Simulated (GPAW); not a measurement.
# BaO (Fm-3m) in GPAW: reference runs

Aim: a first look at BaO with PBE, on the cell as given and on a disturbed one.

Everything below comes from runs of GPAW 26.7.0. Logs are shortened: lines on timing, memory, paths and dates and some standing lists are left out, and cuts for length are marked. The log counts tension as positive stress, the text compression.

## (1) The crystal as given

Symmetry: Fm-3m, No. 225, cubic system. The conventional cell has a = 5.500 Å, b = 5.500 Å, c = 5.500 Å, α = 90.00°, β = 90.00°, γ = 90.00°. Ba (site symmetry m-3m) has 6 O at 2.75 Å as nearest neighbours. O (site symmetry m-3m) is surrounded by 6 Ba at 2.75 Å.

## (2) Single point, PBE

Contents of run.py:

```python
from ase import Atoms
from ase.dft.bandgap import bandgap
from ase.io import write
from ase.units import Bohr, GPa
from gpaw import GPAW, PW
from gpaw.elf import elf_from_dft_calculation

atoms = Atoms(['Ba', 'O'],
              cell=[[0.0, 2.75, 2.75],
                    [2.75, 0.0, 2.75],
                    [2.75, 2.75, 0.0]],
              scaled_positions=[[0.0, 0.0, 0.0],
                                [0.5, 0.5, 0.5]],
              pbc=True)

calc = GPAW(mode=PW(800),
            xc='PBE',
            kpts={'size': (8, 8, 8), 'gamma': True},
            occupations={'name': 'fermi-dirac', 'width': 0.05},
            nbands=16,
            convergence={'density': 1e-05, 'energy': 1e-05},
            maxiter=150,
            txt='gpaw.txt')
atoms.calc = calc
energy = atoms.get_potential_energy()
forces = atoms.get_forces()
stress = atoms.get_stress()
calc.write('gs.gpw')
write('result.traj', atoms)
print(f'Energy: {energy:.6f} eV')
print('Forces (eV/A):')
print(forces.round(4))
print('Stress (GPa):', (stress / GPa).round(3))
print('Fermi level:', round(calc.get_fermi_level(), 4), 'eV')
print(f'Gap: {bandgap(calc)[0]:.4f} eV, direct: {bandgap(calc, direct=True)[0]:.4f} eV')

# fields on the real-space grid
write('density.cube', atoms, data=calc.get_pseudo_density() * Bohr**3)
write('potential.cube', atoms, data=calc.get_electrostatic_potential())
write('elf.cube', atoms, data=elf_from_dft_calculation(calc).data)
```

Potentials or basis: GPAW PAW data sets (gpaw-data 1.2.1), pw.

The run is started by

```
$ OMP_NUM_THREADS=1 python run.py
```

gpaw.txt:

```text
__  _  _
 | _ |_)|_||  |
 |__||  | ||/\| - 26.7.0

Input parameters:
  mode=PW(ecut=800.0),
  convergence={'density': 1e-05, 'energy': 1e-05},
  kpts=MonkhorstPack(size=(8, 8, 8), gamma=True),
  maxiter=150,
  nbands=16,
  occupations=Occupations(name='fermi-dirac', width=0.05),
  xc=XC(name='PBE')

Diagonalizing LCAO Hamiltonian
Converting LCAO to pw mode

                O

       Ba

Atoms  # Å, Bohr magnetons
|   | symbol |        x |        y |        z |    initial magnetic moments |
|---|--------|----------|----------|----------|-----------------------------|
| 0 |     Ba | 0.000000 | 0.000000 | 0.000000 | ( 0.0000,  0.0000,  0.0000) |
| 1 |      O | 2.750000 | 2.750000 | 2.750000 | ( 0.0000,  0.0000,  0.0000) |

Unit cell  # Å
| periodic |        x |        y |        z |  lengths |    angles |
|----------|----------|----------|----------|----------|-----------|
|      yes | 0.000000 | 2.750000 | 2.750000 | 3.889087 | 60.000000 |
|      yes | 2.750000 | 0.000000 | 2.750000 | 3.889087 | 60.000000 |
|      yes | 2.750000 | 2.750000 | 0.000000 | 3.889087 | 60.000000 |

Number of symmetries: 48
Symmetry operations  # r_c * U_cc + t_c -> r_c
|    | kind |            matrix            |
|----|------|------------------------------|
|  0 |  σ   |  1, 0, 0,  1, 0,-1,  1,-1, 0 |
|  1 |  C2  |  1, 0, 0,  1,-1, 0,  1, 0,-1 |
|  2 |  E   |  1, 0, 0,  0, 1, 0,  0, 0, 1 |
|  3 |  σ   |  1, 0, 0,  0, 0, 1,  0, 1, 0 |
|  4 |  C4  |  1, 0,-1,  1, 0, 0,  1,-1, 0 |
|  5 |  S6  |  1, 0,-1,  1,-1, 0,  1, 0, 0 |
|  6 |  σ   |  1, 0,-1,  0, 1,-1,  0, 0,-1 |
|  7 |  C3  |  1, 0,-1,  0, 0,-1,  0, 1,-1 |
|  8 |  S6  |  1,-1, 0,  1, 0, 0,  1, 0,-1 |
|  9 |  C4  |  1,-1, 0,  1, 0,-1,  1, 0, 0 |
| 10 |  C3  |  1,-1, 0,  0,-1, 1,  0,-1, 0 |
| 11 |  σ   |  1,-1, 0,  0,-1, 0,  0,-1, 1 |
| 12 |  σ   |  0, 1, 0,  1, 0, 0,  0, 0, 1 |
| 13 |  C4  |  0, 1, 0,  0, 1,-1, -1, 1, 0 |
| 14 |  C3  |  0, 1, 0,  0, 0, 1,  1, 0, 0 |
| 15 |  S6  |  0, 1, 0, -1, 1, 0,  0, 1,-1 |
| 16 |  C2  |  0, 1,-1,  1, 0,-1,  0, 0,-1 |
| 17 |  σ   |  0, 1,-1,  0, 1, 0, -1, 1, 0 |
| 18 |  S4  |  0, 1,-1,  0, 0,-1,  1, 0,-1 |
| 19 |  C4  |  0, 1,-1, -1, 1, 0,  0, 1, 0 |
| 20 |  C3  |  0, 0, 1,  1, 0, 0,  0, 1, 0 |
| 21 |  σ   |  0, 0, 1,  0, 1, 0,  1, 0, 0 |
| 22 |  S6  |  0, 0, 1,  0,-1, 1, -1, 0, 1 |
| 23 |  C4  |  0, 0, 1, -1, 0, 1,  0,-1, 1 |
| 24 |  S4  |  0, 0,-1,  1, 0,-1,  0, 1,-1 |
| 25 |  C3  |  0, 0,-1,  0, 1,-1,  1, 0,-1 |
| 26 |  C2  |  0, 0,-1,  0,-1, 0, -1, 0, 0 |
| 27 |  S6  |  0, 0,-1, -1, 0, 0,  0,-1, 0 |
| 28 |  S4  |  0,-1, 1,  1,-1, 0,  0,-1, 0 |
| 29 |  C4  |  0,-1, 1,  0, 0, 1, -1, 0, 1 |
| 30 |  C2  |  0,-1, 1,  0,-1, 0,  1,-1, 0 |
| 31 |  σ   |  0,-1, 1, -1, 0, 1,  0, 0, 1 |
| 32 |  C3  |  0,-1, 0,  1,-1, 0,  0,-1, 1 |
| 33 |  S6  |  0,-1, 0,  0, 0,-1, -1, 0, 0 |
| 34 |  S4  |  0,-1, 0,  0,-1, 1,  1,-1, 0 |
| 35 |  C2  |  0,-1, 0, -1, 0, 0,  0, 0,-1 |
| 36 |  C2  | -1, 1, 0,  0, 1, 0,  0, 1,-1 |
| 37 |  S6  | -1, 1, 0,  0, 1,-1,  0, 1, 0 |
| 38 |  S4  | -1, 1, 0, -1, 0, 1, -1, 0, 0 |
| 39 |  C3  | -1, 1, 0, -1, 0, 0, -1, 0, 1 |
| 40 |  S6  | -1, 0, 1,  0, 0, 1,  0,-1, 1 |
| 41 |  C2  | -1, 0, 1,  0,-1, 1,  0, 0, 1 |
| 42 |  C3  | -1, 0, 1, -1, 1, 0, -1, 0, 0 |
| 43 |  S4  | -1, 0, 1, -1, 0, 0, -1, 1, 0 |
| 44 |  C2  | -1, 0, 0,  0, 0,-1,  0,-1, 0 |
| 45 |  i   | -1, 0, 0,  0,-1, 0,  0, 0,-1 |
| 46 |  σ   | -1, 0, 0, -1, 1, 0, -1, 0, 1 |
| 47 |  C2  | -1, 0, 0, -1, 0, 1, -1, 1, 0 |

BZ-sampling:
  Number of BZ points: 512
  Number of IBZ points: 29

  Monkhorst-Pack size: [8, 8, 8]
  Monkhorst-Pack shift: [0.0625, 0.0625, 0.0625]

K-points  # in reciprocal-cell coordinates
|     |                                coordinates |     weight |
|-----|--------------------------------------------|------------|
|   0 | (  0.00000000,   0.00000000,   0.00000000) | 0.00195312 |
|   1 | (  0.12500000,   0.12500000,   0.00000000) | 0.01171875 |
|   2 | (  0.12500000,   0.12500000,   0.12500000) | 0.01562500 |
|   3 | (  0.25000000,   0.12500000,   0.12500000) | 0.02343750 |
|   4 | (  0.25000000,   0.25000000,   0.00000000) | 0.01171875 |
|   5 | (  0.25000000,   0.25000000,   0.12500000) | 0.04687500 |
|   6 | (  0.25000000,   0.25000000,   0.25000000) | 0.01562500 |
|   7 | (  0.37500000,   0.25000000,  -0.37500000) | 0.04687500 |
|   8 | (  0.37500000,   0.25000000,   0.12500000) | 0.04687500 |
|   9 | (  0.37500000,   0.25000000,   0.25000000) | 0.04687500 |
| ... |                                            |            |
|  28 | (  0.50000000,   0.50000000,   0.50000000) | 0.00781250 |

Plane wave coefficients: 2162
Cutoff: 800.0 eV

Spin-components: 1 (collinear spins)
Bands:           16
Projectors:      11
Spin-degeneracy: 2
Datatype:        complex128

Density:
  Valence electrons: 16.0
  Components: 1
  Grid points: [27 27 27]
  Charge: 0.0  # |e|

Potential:
  Grid points: [27 27 27]

species:
  Ba:
    name:    Barium
    Z:       56.0
    valence: 10
    core:    46
    charge:  0.0  # [|e|]
    compensation charges:
      type: gauss
      rc: 0.37  # [Å]
      lmax: 2
    cutoffs:
      filter: 2.06  # [Å]
      core: 2.33  # [Å]
    projectors
    | kind |    occ | energy [eV] | rcut [Å] |
    |------|--------|-------------|----------|
    |   5s |  2.000 |     -33.644 |    1.164 |
    |   6s |  2.000 |      -3.229 |    1.164 |
    |   5p |  6.000 |     -18.744 |    1.164 |
    |    p |        |       0.000 |    1.164 |
    |    d |        |       0.000 |    1.164 |
    |    d |        |      27.211 |    1.164 |

    Using partial waves for Ba as LCAO basis

  O:
    name:    Oxygen
    Z:       8.0
    valence: 6
    core:    2
    charge:  0.0  # [|e|]
    compensation charges:
      type: gauss
      rc: 0.21  # [Å]
      lmax: 2
    cutoffs:
      filter: 1.17  # [Å]
      core: 0.83  # [Å]
    projectors
    | kind |    occ | energy [eV] | rcut [Å] |
    |------|--------|-------------|----------|
    |   2s |  2.000 |     -23.961 |    0.688 |
    |   2p |  4.000 |      -9.029 |    0.598 |
    |    s |        |       3.251 |    0.688 |
    |    p |        |      18.182 |    0.598 |
    |    d |        |       0.000 |    0.619 |

    Using partial waves for O as LCAO basis

Reference energy: -223318.694812  # eV

eigensolver:
  PPCG
  Converge bands: occupied
  niter=2

density mixing:
  MSR1-Mixer
  Pratt-step length: 0.05
  Maximum mixing coefficient: 0.75
  Old densities: 10
  SVD Regularization: 0.005
  Good broyden scale: 1.0
  Trust region scale: 1.0
  Backstep threshold: 4.0
  History deletion threshold: 6.0
  Fourier metric: weight=20.0, sigma=0.015

occupation numbers:
  Fermi-Dirac:
    width: 0.0500  # eV

poisson solver:
  ecut: 6400.0  # eV

xc functional:
  name: PBE with 2 nearest neighbor stencil

convergence criteria:
- Maximum integral of absolute [dens]ity change: 1e-05 electrons / valence electron
- Maximum [total energy] change in last 3 cyles: 1e-05 eV / valence electron
- Maximum integral of absolute [eigenst]ate change: 4e-08 eV^2 / valence electron
maximum number of iterations: 150

SCF iterations
|iter     | |      energy | eigst |  dens |
|---------|-|-------------|-------|-------|
|iter:   1| |  -13.848066 | +0.49 |       |
|iter:   2| |  -13.266187 | -1.89 | -0.89 |
|iter:   3| |  -12.031257 | -1.22 | -0.95 |
|iter:   4| |  -11.994964 | -2.27 | -1.39 |
|iter:   5| |  -11.997098 | -3.12 | -1.62 |
|iter:   6| |  -11.996238 | -4.23 | -2.38 |
|iter:   7| |  -11.996418 | -4.70 | -2.79 |
|iter:   8| |  -11.996417 | -6.47 | -3.45 |
|iter:   9| |  -11.996418c| -7.23 | -4.08 |
|iter:  10| |  -11.996418c| -7.81c| -4.85 |
|iter:  11| |  -11.996418c| -8.44c| -5.34c|

Converged in 11 steps
Energy contributions relative to reference atoms: (reference = -223318.694812)

Energy contributions:
  Kinetic:          16.777769
  Coulomb:         -14.010667
  Zero:              0.180887
  External:          0.000000
  Xc:              -14.944408
  Entropy:          -0.000000
  Spinorbit:         0.000000
  ----------------------------
  Free energy:     -11.996418
  Extrapolated:    -11.996418

dipole moment: (-33.283129, -33.283129, -33.283129)  # |e|*Ang

Fermi level: 8.351
Eigenvalues  # (at kpt = [0.000, 0.000, 0.000])
| band index |      eig [eV] | occ [0-2] |
|------------|---------------|-----------|
|          0 |       -18.490 |     2.000 |
|          1 |        -7.661 |     2.000 |
|          2 |        -2.992 |     2.000 |
|          3 |        -2.992 |     2.000 |
|          4 |        -2.992 |     2.000 |
|          5 |         6.954 |     2.000 |
[... 8 lines left out ...]
|         14 |        17.079 |     0.000 |
|         15 |        26.002 |     0.000 |

Gap: 1.925 eV
Transition (v -> c):
  (s=0, k=24, n=7, [0.50, 0.50, 0.00]) -> (s=0, k=24, n=8, [0.50, 0.50, 0.00])
No difference between direct/indirect transitions

Forces  # eV/Ang
|        x |        y |       z |
|----------|----------|---------|
|  0.00000 | -0.00000 | 0.00000 |  # Ba   0
| -0.00000 |  0.00000 | 0.00000 |  # O    1

Stress tensor  # eV/Ang^3
|         x |         y |         z |
|-----------|-----------|-----------|
| -0.026394 | -0.000000 | -0.000000 |
| -0.000000 | -0.026394 | -0.000000 |
| -0.000000 | -0.000000 | -0.026394 |

# Writing to gs.gpw (mode='')
```

Run time: 20 s. Hardware: 1 thread of Arm Neoverse V2, shared host; peak memory 0.17 GiB.

What came out:

```
Free energy            : -11.9964 eV
Pressure               : 4.2 GPa
Band gap on the k mesh : 1.92 eV, direct
```

Caveat: spin-orbit coupling is left out, which moves the levels of the heavy elements. A k mesh can miss the band edges.

## (3) Single point, PBE (atoms moved at random, drawn with an rms of 0.05 Å)

run.py: that of step 2 with these lines changed.

```diff
@@ -3,5 +3,4 @@
 from ase.io import write
-from ase.units import Bohr, GPa
+from ase.units import GPa
 from gpaw import GPAW, PW
-from gpaw.elf import elf_from_dft_calculation
 
@@ -11,4 +10,4 @@
                     [2.75, 2.75, 0.0]],
-              scaled_positions=[[0.0, 0.0, 0.0],
-                                [0.5, 0.5, 0.5]],
+              scaled_positions=[[-0.012264, 0.010416, 0.005995],
+                                [0.50332, 0.50623, 0.503188]],
               pbc=True)
@@ -35,6 +34 @@
 print(f'Gap: {bandgap(calc)[0]:.4f} eV, direct: {bandgap(calc, direct=True)[0]:.4f} eV')
-
-# fields on the real-space grid
-write('density.cube', atoms, data=calc.get_pseudo_density() * Bohr**3)
-write('potential.cube', atoms, data=calc.get_electrostatic_potential())
-write('elf.cube', atoms, data=elf_from_dft_calculation(calc).data)
```

Potentials or basis: GPAW PAW data sets (gpaw-data 1.2.1), pw.

The run is started by

```
$ OMP_NUM_THREADS=1 python run.py
```

gpaw.txt:

```text
__  _  _
 | _ |_)|_||  |
 |__||  | ||/\| - 26.7.0

Input parameters:
  mode=PW(ecut=800.0),
  convergence={'density': 1e-05, 'energy': 1e-05},
  kpts=MonkhorstPack(size=(8, 8, 8), gamma=True),
  maxiter=150,
  nbands=16,
  occupations=Occupations(name='fermi-dirac', width=0.05),
  xc=XC(name='PBE')

Diagonalizing LCAO Hamiltonian
Converting LCAO to pw mode

                O

       Ba

Atoms  # Å, Bohr magnetons
|   | symbol |        x |         y |         z |    initial magnetic moments |
|---|--------|----------|-----------|-----------|-----------------------------|
| 0 |     Ba | 0.045130 | -0.017240 | -0.005082 | ( 0.0000,  0.0000,  0.0000) |
| 1 |      O | 2.775899 |  2.767897 |  2.776262 | ( 0.0000,  0.0000,  0.0000) |

Unit cell  # Å
| periodic |        x |        y |        z |  lengths |    angles |
|----------|----------|----------|----------|----------|-----------|
|      yes | 0.000000 | 2.750000 | 2.750000 | 3.889087 | 60.000000 |
|      yes | 2.750000 | 0.000000 | 2.750000 | 3.889087 | 60.000000 |
|      yes | 2.750000 | 2.750000 | 0.000000 | 3.889087 | 60.000000 |

Number of symmetries: 1
Symmetry operations  # r_c * U_cc + t_c -> r_c
|   | kind |            matrix            |
|---|------|------------------------------|
| 0 |  E   |  1, 0, 0,  0, 1, 0,  0, 0, 1 |

BZ-sampling:
  Number of BZ points: 512
  Number of IBZ points: 260

  Monkhorst-Pack size: [8, 8, 8]
  Monkhorst-Pack shift: [0.0625, 0.0625, 0.0625]

K-points  # in reciprocal-cell coordinates
|     |                                coordinates |     weight |
|-----|--------------------------------------------|------------|
|   0 | (  0.00000000,   0.00000000,   0.00000000) | 0.00195312 |
|   1 | (  0.00000000,   0.00000000,   0.12500000) | 0.00390625 |
|   2 | (  0.00000000,   0.00000000,   0.25000000) | 0.00390625 |
|   3 | (  0.00000000,   0.00000000,   0.37500000) | 0.00390625 |
|   4 | (  0.00000000,   0.00000000,   0.50000000) | 0.00195312 |
|   5 | (  0.00000000,   0.12500000,  -0.37500000) | 0.00390625 |
|   6 | (  0.00000000,   0.12500000,  -0.25000000) | 0.00390625 |
|   7 | (  0.00000000,   0.12500000,  -0.12500000) | 0.00390625 |
|   8 | (  0.00000000,   0.12500000,   0.00000000) | 0.00390625 |
|   9 | (  0.00000000,   0.12500000,   0.12500000) | 0.00390625 |
| ... |                                            |            |
| 259 | (  0.50000000,   0.50000000,   0.50000000) | 0.00195312 |

Plane wave coefficients: 2162
Cutoff: 800.0 eV

Spin-components: 1 (collinear spins)
Bands:           16
Projectors:      11
Spin-degeneracy: 2
Datatype:        complex128

Density:
  Valence electrons: 16.0
  Components: 1
  Grid points: [27 27 27]
  Charge: 0.0  # |e|

Potential:
  Grid points: [27 27 27]

species:
  Ba:
    name:    Barium
    Z:       56.0
    valence: 10
    core:    46
    charge:  0.0  # [|e|]
    compensation charges:
      type: gauss
      rc: 0.37  # [Å]
      lmax: 2
    cutoffs:
      filter: 2.06  # [Å]
      core: 2.33  # [Å]
    projectors
    | kind |    occ | energy [eV] | rcut [Å] |
    |------|--------|-------------|----------|
    |   5s |  2.000 |     -33.644 |    1.164 |
    |   6s |  2.000 |      -3.229 |    1.164 |
    |   5p |  6.000 |     -18.744 |    1.164 |
    |    p |        |       0.000 |    1.164 |
    |    d |        |       0.000 |    1.164 |
    |    d |        |      27.211 |    1.164 |

    Using partial waves for Ba as LCAO basis

  O:
    name:    Oxygen
    Z:       8.0
    valence: 6
    core:    2
    charge:  0.0  # [|e|]
    compensation charges:
      type: gauss
      rc: 0.21  # [Å]
      lmax: 2
    cutoffs:
      filter: 1.17  # [Å]
      core: 0.83  # [Å]
    projectors
    | kind |    occ | energy [eV] | rcut [Å] |
    |------|--------|-------------|----------|
    |   2s |  2.000 |     -23.961 |    0.688 |
    |   2p |  4.000 |      -9.029 |    0.598 |
    |    s |        |       3.251 |    0.688 |
    |    p |        |      18.182 |    0.598 |
    |    d |        |       0.000 |    0.619 |

    Using partial waves for O as LCAO basis

Reference energy: -223318.694812  # eV

eigensolver:
  PPCG
  Converge bands: occupied
  niter=2

density mixing:
  MSR1-Mixer
  Pratt-step length: 0.05
  Maximum mixing coefficient: 0.75
  Old densities: 10
  SVD Regularization: 0.005
  Good broyden scale: 1.0
  Trust region scale: 1.0
  Backstep threshold: 4.0
  History deletion threshold: 6.0
  Fourier metric: weight=20.0, sigma=0.015

occupation numbers:
  Fermi-Dirac:
    width: 0.0500  # eV

poisson solver:
  ecut: 6400.0  # eV

xc functional:
  name: PBE with 2 nearest neighbor stencil

convergence criteria:
- Maximum integral of absolute [dens]ity change: 1e-05 electrons / valence electron
- Maximum [total energy] change in last 3 cyles: 1e-05 eV / valence electron
- Maximum integral of absolute [eigenst]ate change: 4e-08 eV^2 / valence electron
maximum number of iterations: 150

SCF iterations
|iter     | |      energy | eigst |  dens |
|---------|-|-------------|-------|-------|
|iter:   1| |  -13.847114 | +0.49 |       |
|iter:   2| |  -13.265150 | -1.89 | -0.89 |
|iter:   3| |  -12.029695 | -1.21 | -0.95 |
|iter:   4| |  -11.993943 | -2.28 | -1.39 |
|iter:   5| |  -11.996104 | -3.12 | -1.62 |
|iter:   6| |  -11.995260 | -4.23 | -2.38 |
|iter:   7| |  -11.995441 | -4.71 | -2.79 |
|iter:   8| |  -11.995441 | -6.47 | -3.45 |
|iter:   9| |  -11.995441c| -7.22 | -4.08 |
|iter:  10| |  -11.995441c| -7.80c| -4.84 |
|iter:  11| |  -11.995441c| -8.45c| -5.34c|

Converged in 11 steps
Energy contributions relative to reference atoms: (reference = -223318.694812)

Energy contributions:
  Kinetic:          16.800467
  Coulomb:         -14.026260
  Zero:              0.180961
  External:          0.000000
  Xc:              -14.950609
  Entropy:          -0.000000
  Spinorbit:         0.000000
  ----------------------------
  Free energy:     -11.995441
  Extrapolated:    -11.995441

dipole moment: (-32.220560, -0.421660, -0.136337)  # |e|*Ang

Fermi level: 8.358
Eigenvalues  # (at kpt = [0.000, 0.000, 0.000])
| band index |      eig [eV] | occ [0-2] |
|------------|---------------|-----------|
|          0 |       -18.489 |     2.000 |
|          1 |        -7.665 |     2.000 |
|          2 |        -2.991 |     2.000 |
|          3 |        -2.990 |     2.000 |
|          4 |        -2.989 |     2.000 |
|          5 |         6.945 |     2.000 |
[... 8 lines left out ...]
|         14 |        17.077 |     0.000 |
|         15 |        25.993 |     0.000 |

Gap: 1.937 eV
Transition (v -> c):
  (s=0, k=230, n=7, [0.50, 0.00, 0.50]) -> (s=0, k=230, n=8, [0.50, 0.00, 0.50])
No difference between direct/indirect transitions

Forces  # eV/Ang
|        x |        y |        z |
|----------|----------|----------|
| -0.01451 |  0.02702 |  0.02397 |  # Ba   0
|  0.01451 | -0.02702 | -0.02397 |  # O    1

Stress tensor  # eV/Ang^3
|         x |         y |         z |
|-----------|-----------|-----------|
| -0.026358 | -0.000024 | -0.000021 |
| -0.000024 | -0.026764 |  0.000038 |
| -0.000021 |  0.000038 | -0.026646 |

# Writing to gs.gpw (mode='')
```

Run time: 2.6 min. Hardware: 1 thread of Arm Neoverse V2, shared host; peak memory 0.41 GiB.

Results:

```
Free energy            : -11.9954 eV
Pressure               : 4.3 GPa
Largest force          : 0.039 eV/Å
Band gap on the k mesh : 1.94 eV, direct
```

Forces on the atoms (eV/Å):
```
Ba  -0.015  0.027  0.024
O    0.015 -0.027 -0.024
```

Caveat: spin-orbit coupling is left out, which moves the levels of the heavy elements.
